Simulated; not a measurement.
# NbP (I4_1md): settings compared, part 3 of 3

The steps go on from the part before.

### Step 5. Relaxation of cell and atoms, PBE

File input.yaml:

```yaml
crystal:
  lattice:
    - [-1.6749232544, 1.6749232544, 5.7401081759]
    - [1.6749232544, -1.6749232544, 5.7401081759]
    - [1.6749232544, 1.6749232544, -5.7401081759]
  atoms:
    - { symbol: Nb, position: [0.2498808, 0.7498808, 0.5] }
    - { symbol: Nb, position: [0.4998808, 0.4998808, 0.0] }
    - { symbol: P, position: [0.83274777, 0.33274777, 0.5] }
    - { symbol: P, position: [0.08274777, 0.08274777, 0.0] }
hamiltonian:
  xc: pbe
  pseudopotentials: { kind: paw, level: accurate }
kpoints:
  mp_grid: { grid: [11, 11, 11] }
scf:
  occupations: { method: fermi_dirac, width: 0.05 }
output:
  forces: true
  stress: true
  eigenvalues: true
relax:
  f_tol: 0.01
  max_steps: 40
  cell: { stress_tol: 0.05 }
```

Potentials or basis: built-in PAW earlier set.

Launch:

```
$ dft run input.yaml --threads 2 --pin off --max-ram 5632MiB --backend cpu --events-out ev --progress --plain --runs-dir out
```

The program printed:

```text
Warning: RAYON_NUM_THREADS=2 ignored (pool sized by the plan → 2); use --threads N
basis.fft_grid_basis auto: the FFT boxes are laid along the combinations [[1, 0, 1], [0, 1, 1], [0, 0, 1]] of the cell's own vectors, 3.350, 3.350 and 6.210 Å long. The dense box has 32×32×60 points. Along the cell's own vectors, as sized, it would have 60×60×60, 3.52 times as many. Of the 8 symmetry operations that the crystal satisfies within crystal.symmetry.tolerance (time reversal apart; of a slab, those that keep its plane) the dense box along the cell's own vectors carries 8, and the one as laid loses 6 of those. basis.fft_grid_basis: typed keeps the cell's own vectors: state it where this run's energies or levels are differenced outside the engine with another run's, or held beside a run that keeps those vectors.
Engine: dft, aarch64-unknown-linux-gnu
Pseudopotentials: kind: paw, level: accurate
Pseudopotential: Nb, paw, valence charge 13, recommended cutoff 770 eV (high), Nb.paw
Pseudopotential: P, paw, valence charge 5, recommended cutoff 510 eV (normal), P.paw#accurate
Functional definition: PBE
  parameter kappa = 0.804
  parameter beta = 0.06672455060314922
  exchange = pbe_x(kappa = kappa, mu = beta*pi^2/3)
  correlation = pbe_c(beta = beta)
Crystal: 4 atoms, lattice volume = 64.412 Å³
Basis set: ecut = 770 eV, 3121 PW (Γ), FFT grids on a1+a3, a2+a3, a3, exchange–correlation on 64×64×120 points (8 copies of the dense FFT grid, shifted against one another)
Bands: 22, of which v1, the nominal top of the filled ones, is band 18 counted from 1 (17 counted from 0)
Symmetry: 8 space group operations
Space group: I41md (ITA 109), of the structure as read, at distance tolerance 4.0e-5 Å
k-points: 126 of 1331 (time reversal used)
Non-local potential: Nb, projectors of the file, l = 0: 3, l = 1: 3, l = 2: 3, l = 3: 2
Non-local potential: P, projectors of the file, l = 0: 3, l = 1: 3, l = 2: 2, l = 3: 1
PAW form: soft (Blöchl's): semilocal exchange-correlation on the pseudo side does not see the compensation charge
PAW one-centre angular grid: Nb, 590 points (default); XC on 64 Gauss nodes
PAW one-centre angular grid: P, 194 points (default); XC on 64 Gauss nodes
Initial density: superposition of atomic densities (chi_scale 0.1, normalization cell, long waves kept (reshape's long-wave potential 0.00 eV rms))
Initial wavefunctions: pseudopotential atomic-orbital guess
Functional: x = pbe(κ = 0.804, μ = 0.2195149727645171), c = pbe(β = 0.06672455060314922)
SCF iter   1: F=—  HF=-10640.272261 eV  |F-HF|=—  |Δ(HF+E_count)|=         —  Δρ=7.07e-2  dr2=4.76e0  ethr=3.10e-3  ⟨swp⟩=6.0  Hψ=14320  notcnv=0
preconditioner: auto → Kerker (q_TF=auto, 2.476 Å⁻¹)  [metal: Δε(μ)=0.046 eV  Ē_g=7.137 eV  σ=0.050 eV  W_gap=0.22  n_scr=12 (ndim 8)  ℏωp=20.7 eV  f_vac=0.000  D(μ)=0.42/eV (n_scr^D=0)]
SCF iter   2: F=—  HF=-10639.115350 eV  |F-HF|=—  |Δ(HF+E_count)|=    1.16e0  Δρ=3.13e-2  dr2=6.47e-1  ethr=3.10e-3  ⟨swp⟩=3.7  Hψ=6779  notcnv=0
SCF iter   3: F=—  HF=-10638.982544 eV  |F-HF|=—  |Δ(HF+E_count)|=   1.33e-1  Δρ=9.92e-3  dr2=3.90e-2  ethr=1.80e-3  ⟨swp⟩=2.2  Hψ=4296  notcnv=0
SCF iter   4: F=—  HF=-10638.978709 eV  |F-HF|=—  |Δ(HF+E_count)|=   3.84e-3  Δρ=1.44e-3  dr2=1.57e-3  ethr=1.08e-4  ⟨swp⟩=2.4  Hψ=4919  notcnv=0
SCF iter   5: F=—  HF=-10638.978483 eV  |F-HF|=—  |Δ(HF+E_count)|=   2.26e-4  Δρ=4.55e-4  dr2=2.26e-4  ethr=4.36e-6  ⟨swp⟩=2.0  Hψ=4701  notcnv=0
SCF iter   6: F=—  HF=-10638.978432 eV  |F-HF|=—  |Δ(HF+E_count)|=   5.12e-5  Δρ=5.62e-5  dr2=2.80e-6  ethr=6.27e-7  ⟨swp⟩=2.0  Hψ=3790  notcnv=0
SCF iter   7: F=—  HF=-10638.978447 eV  |F-HF|=—  |Δ(HF+E_count)|=   1.54e-5  Δρ=1.48e-5  dr2=2.47e-7  ethr=7.77e-9  ⟨swp⟩=2.4  Hψ=3984  notcnv=0
SCF iter   8: F=-10638.978447 eV  HF=-10638.978447 eV  |F-HF|=2.85e-9  |Δ(HF+E_count)|=   3.05e-8  Δρ=2.41e-6  dr2=5.87e-9  ethr=2.78e-10  ⟨swp⟩=5.1  Hψ=12035  notcnv=0
SCF 1 converged in 8 iterations: F = -10638.978447 eV  dr2 = 5.87e-9
relax step   1: F+E_penalty+E_count = -10638.97844733 eV  Δ(F+E_penalty+E_count) = +0.000e0 eV  max|allowed force component| = 1.619e-2 eV/Å  Δτ_max = 0.0000 Å  P = -1.067 GPa  Ω = 64.412 Å³  (8 SCF iters, dr2 threshold 1.00e-7 eV, accepted)
[... 25 lines left out ...]
preconditioner: auto → Kerker (q_TF=auto, 2.479 Å⁻¹)  [metal: Δε(μ)=0.042 eV  Ē_g=6.508 eV  σ=0.050 eV  W_gap=0.20  n_scr=12 (ndim 8)  ℏωp=20.8 eV  f_vac=0.000  D(μ)=0.65/eV (n_scr^D=2)]
SCF iter   2: F=—  HF=-10638.980002 eV  |F-HF|=—  |Δ(HF+E_count)|=   1.76e-5  Δρ=9.96e-6  dr2=5.03e-8  ethr=3.06e-10  ⟨swp⟩=2.1  Hψ=3870  notcnv=0
SCF iter   3: F=—  HF=-10638.980002 eV  |F-HF|=—  |Δ(HF+E_count)|=   8.65e-9  Δρ=1.41e-6  dr2=1.48e-9  ethr=1.40e-10  ⟨swp⟩=2.4  Hψ=4070  notcnv=0
SCF iter   4: F=—  HF=-10638.980002 eV  |F-HF|=—  |Δ(HF+E_count)|=  3.73e-10  Δρ=4.34e-7  dr2=1.12e-10  ethr=4.10e-12  ⟨swp⟩=2.1  Hψ=3884  notcnv=0
SCF iter   5: F=-10638.980002 eV  HF=-10638.980002 eV  |F-HF|=7.28e-12  |Δ(HF+E_count)|=  5.46e-12  Δρ=1.04e-7  dr2=6.01e-12  ethr=1.00e-12  ⟨swp⟩=4.4  Hψ=10121  notcnv=0
SCF 4 converged in 5 iterations: F = -10638.980002 eV  dr2 = 6.01e-12
relax step   4: F+E_penalty+E_count = -10638.98000179 eV  Δ(F+E_penalty+E_count) = +3.084e-6 eV  max|allowed force component| = 1.595e-4 eV/Å  Δτ_max = 0.0000 Å  P = -0.011 GPa  Ω = 64.025 Å³  stress off target by 1.48e-2 GPa  SCF on the basis re-selected at this cell (its energy is not comparable with the rows above)  (5 SCF iters)
basis re-selected at this cell: Δ(F+E_penalty+E_count) = +3.084e-6 eV, ΔP = +0.000 GPa vs the last step (what re-selecting the basis moved, of the pressure what is left beyond the Pulay correction that the steps carried, after the strain that the cell walked since its last selection, with what the two solves' SCF thresholds leave and, on support functions, any second-order correction that the steps lacked; it is no measure of the basis error at this ecutwfc). This SCF's stress stands 1.48e-2 GPa from its target on what of the cell is left free (relax.cell.stress_tol is 5.00e-2 GPa) and its largest allowed force component is 1.60e-4 eV/Å (relax.f_tol is 1.00e-2 eV/Å): within both
SCF converged after 5 iterations
Free energy (F): -10638.980002 eV
Harris-Foulkes:  -10638.980002 eV  (|F-HF|=7.28e-12)
Internal energy: -10638.974542 eV  (E = F + TS)
E sigma→0 (E₀):  -10638.977272 eV
Entropy (-TS):   -0.005460 eV (-1.365 meV/atom)
Fermi energy:    15.020843 eV
--- Per-component energies (eV) ---
  E_band       = -141.474693
  E_kinetic    = 1104.817466
  E_local      = -2338.291241  (includes V_loc(G=0)·N_el)
  E_nonlocal   = 750.505997
  E_hartree    = 541.906422
  E_xc         = -641.266042
  E_vxc        = -603.341197  (∫ρ·V_xc dr)
  E_paw        = -7120.776356  (= ΣΔE_a, less E_core_relax)
  E_vpaw       = -138.978622  (= ΣTr[D̂ρ^β], less what the cores' own moments, if any, meet on the grid)
  E_core_relax = -0.001470  (the energy of the cores' relaxation)
  E_aug_tail   = -0.000000  (compensation charges beyond the density's cutoff)
  E_ewald      = -2935.869317
  E_smearing   = -0.005460  (= −TS)
  E_closure    = -0.000000  (closes the sum)
  Σ components = -10638.980002   (vs F -10638.980002, Δ=0.00e0)
--- Forces (eV/Å), atoms counted from 1 ---
  atom   1  Nb     0.00000000     0.00000000    -0.00015932
  atom   2  Nb    -0.00000000     0.00000000    -0.00015932
  atom   3  P      0.00000000     0.00000000     0.00015973
  atom   4  P     -0.00000000     0.00000000     0.00015973
  max |Σ_I F_I| component: 8.11e-7 eV/Å
--- Stress (GPa, compression-positive) ---
       -0.008472       0.000000      -0.000000
        0.000000      -0.008472      -0.000000
       -0.000000      -0.000000      -0.014790
  P = ⅓ Tr σ = -0.0106 GPa (-0.106 kbar)
--- Band table (eV; the first three rows and the last of 126) ---
  k-point 0: bands = ["-39.8915", "-39.8528", "-16.1667", "-15.9619", "-15.9619", "-15.8186", "-15.8186", "-15.7729", "2.2772", "4.7042", "8.8470", "11.9916", "12.7744", "12.7744", "12.8853", "13.3190", "13.6589", "13.6589", "15.8388", "16.6200", "17.7013", "18.1616"]
  k-point 1: bands = ["-39.8879", "-39.8508", "-16.1552", "-15.9848", "-15.9788", "-15.8417", "-15.8355", "-15.7704", "2.4994", "4.7746", "8.9665", "11.6524", "12.5900", "12.6361", "12.6930", "13.1476", "13.7476", "13.8904", "15.5235", "16.1217", "17.7230", "17.7236"]
  k-point 2: bands = ["-39.8781", "-39.8458", "-16.1294", "-16.0431", "-16.0178", "-15.8950", "-15.8787", "-15.7732", "3.0975", "4.9121", "9.3904", "10.8625", "11.5614", "12.1203", "12.2537", "13.3159", "14.1679", "14.2752", "15.2796", "15.4796", "17.2047", "18.0599"]
  k-point 125: bands = ["-39.8712", "-39.8704", "-16.0088", "-15.9720", "-15.9682", "-15.9552", "-15.8273", "-15.8078", "3.3406", "3.3641", "10.8870", "11.0410", "11.8926", "12.1965", "12.3361", "12.8120", "14.0529", "14.6054", "15.8878", "16.6997", "17.0639", "17.3922"]
--- Relaxed structure (3 steps of the walk, 3 accepted, 1 SCFs on fresh bases) ---
  F+E_penalty+E_count = -10638.98000179 eV   max|allowed force component| = 1.595e-4 eV/Å   (the final SCF, on the basis selected at the relaxed cell)
  cell:  # Å, volume = 64.0247 Å³
    - [-1.6735700538777483, 1.6735700538777483, 5.714781756227923]
    - [1.6735700538777483, -1.6735700538777483, 5.714781756227923]
    - [1.6735700538777483, 1.6735700538777483, -5.714781756227923]
  atoms:
    - { symbol: Nb, position: [0.25003674116311475, 0.7500367411631148, 0.5] }
    - { symbol: Nb, position: [0.5000367411631148, 0.5000367411631148, -1.797647368938858e-33] }
    - { symbol: P, position: [0.8325918288368852, 0.3325918288368853, 0.5] }
    - { symbol: P, position: [0.08259182883688528, 0.08259182883688528, 2.009661615499259e-33] }
```

It took 2.7 min on 2 threads of Arm Neoverse N1, shared host; peak memory 0.68 GiB.

What came out:

* Free energy: -10638.9800 eV
* Relaxed volume: 16.01 Å³/atom
* Relaxed cell: a = 6.185 Å, b = 6.185 Å, c = 6.185 Å, α = 148.60°, β = 148.60°, γ = 44.99°
* Space group after relaxing (to 0.05 Å): I4_1md (No. 109)
* Energy gained by relaxing: 0.4 meV/atom
* Ionic steps: 4
* Pressure after relaxing: 0.0 GPa
* Band gap on the k mesh: none (metal or under the smearing width)

Step by step:
| step | energy change (eV) | largest force (eV/Å) | volume (Å³) |
| --- | --- | --- | --- |
| 1 | 0.0000 | 0.0162 | 64.41 |
| 2 | -0.0005 | 0.0150 | 63.74 |
| 3 | -0.0016 | 0.0002 | 64.02 |
| 4 | -0.0016 | 0.0002 | 64.02 |

Final structure:
```xyz
4
Lattice="-1.6736 1.6736 5.7148 1.6736 -1.6736 5.7148 1.6736 1.6736 -5.7148" Properties=species:S:1:pos:R:3 pbc="T T T"
Nb    1.6736    0.0000    2.8578
Nb    0.0000    0.0000    5.7152
P     0.0000    1.6736    3.8014
P     0.0000    0.0000    0.9440
```

Caveat: the plane-wave basis is chosen anew once the cell has moved, so the energies of steps on either side of that aren't comparable.

### Step 6. Relaxation of cell and atoms, PBE

input.yaml, as its differences from that of step 5:

```diff
@@ -12,3 +12,3 @@
   xc: pbe
-  pseudopotentials: { kind: paw, level: accurate }
+  pseudopotentials: { kind: paw, source: jth }
 kpoints:
@@ -21,2 +21,6 @@
   eigenvalues: true
+  write_density: true
+  write_potential: true
+  elf: true
+  volumetric_format: npy
 relax:
```

Potentials or basis: JTH PAW.

Launch:

```
$ dft run input.yaml --threads 2 --pin off --max-ram 5632MiB --backend cpu --events-out ev --progress --plain --runs-dir out
```

It took 5.4 min on 2 threads of Arm Neoverse N1, shared host; peak memory 0.99 GiB.

Results (log left out):

* Free energy: -10611.1101 eV
* Relaxed volume: 16.00 Å³/atom
* Relaxed cell: a = 6.184 Å, b = 6.184 Å, c = 6.184 Å, α = 148.60°, β = 148.60°, γ = 44.99°
* Space group after relaxing (to 0.05 Å): I4_1md (No. 109)
* Energy gained by relaxing: 0.4 meV/atom
* Ionic steps: 4
* Pressure after relaxing: 0.0 GPa
* Band gap on the k mesh: none (metal or under the smearing width)

Step by step:
| step | energy change (eV) | largest force (eV/Å) | volume (Å³) |
| --- | --- | --- | --- |
| 1 | 0.0000 | 0.0154 | 64.41 |
| 2 | -0.0007 | 0.0149 | 63.69 |
| 3 | -0.0018 | 0.0002 | 63.99 |
| 4 | -0.0018 | 0.0002 | 63.99 |

Final structure:
```
Nb P
1.0
    -1.67327    1.67327    5.71387
     1.67327   -1.67327    5.71387
     1.67327    1.67327   -5.71387
Nb P
2 2
Direct
  0.25003 0.75003 0.50000
  0.50003 0.50003 0.00000
  0.83259 0.33259 0.50000
  0.08259 0.08259 0.00000
```

Levels at points of the mesh, in eV from the Fermi level:
| k point | band 15 | band 16 | band 17 | band 18 | band 19 | band 20 | band 21 | band 22 |
| --- | --- | --- | --- | --- | --- | --- | --- | --- |
| (0.00, 0.00, 0.00) | -2.14 | -1.70 | -1.36 | -1.36 | 0.82 | 1.60 | 2.68 | 3.14 |

Caveat: the plane-wave basis is chosen anew once the cell has moved, so the energies of steps on either side of that aren't comparable.

### Step 7. Summary

| level | potentials or basis | cell | cutoff (eV) | target pressure (GPa) | gap on the mesh (eV) | pressure (GPa) | relaxed volume (Å³/atom) |
| --- | --- | --- | --- | --- | --- | --- | --- |
| PBEsol | built-in PAW | relaxed to 20 GPa | 420 | 20 | none | 20.0 | - |
| PBEsol | built-in PAW | relaxed to 30 GPa | 420 | 30 | none | 30.0 | - |
| PBE | built-in PAW | relaxed | 420 | - | none | 0.0 | 16.01 |
| PBE | built-in PAW earlier set | relaxed | 770 | - | none | 0.0 | 16.01 |
| PBE | JTH PAW | relaxed | 1170 | - | none | 0.0 | 16.00 |

Alike in all rows: task relaxation of cell and atoms; no spin polarisation; k mesh 11 × 11 × 11; smearing fermi-dirac 0.05 eV.

Caveats: the plane-wave basis is chosen anew once the cell has moved, so the energies of steps on either side of that aren't comparable; the PAW data sets come from PBE, with cores solved anew for the run's functional, which leaves a small shift of forces and pressure (some runs).

Absolute energies hang on the potentials; compare differences alone.
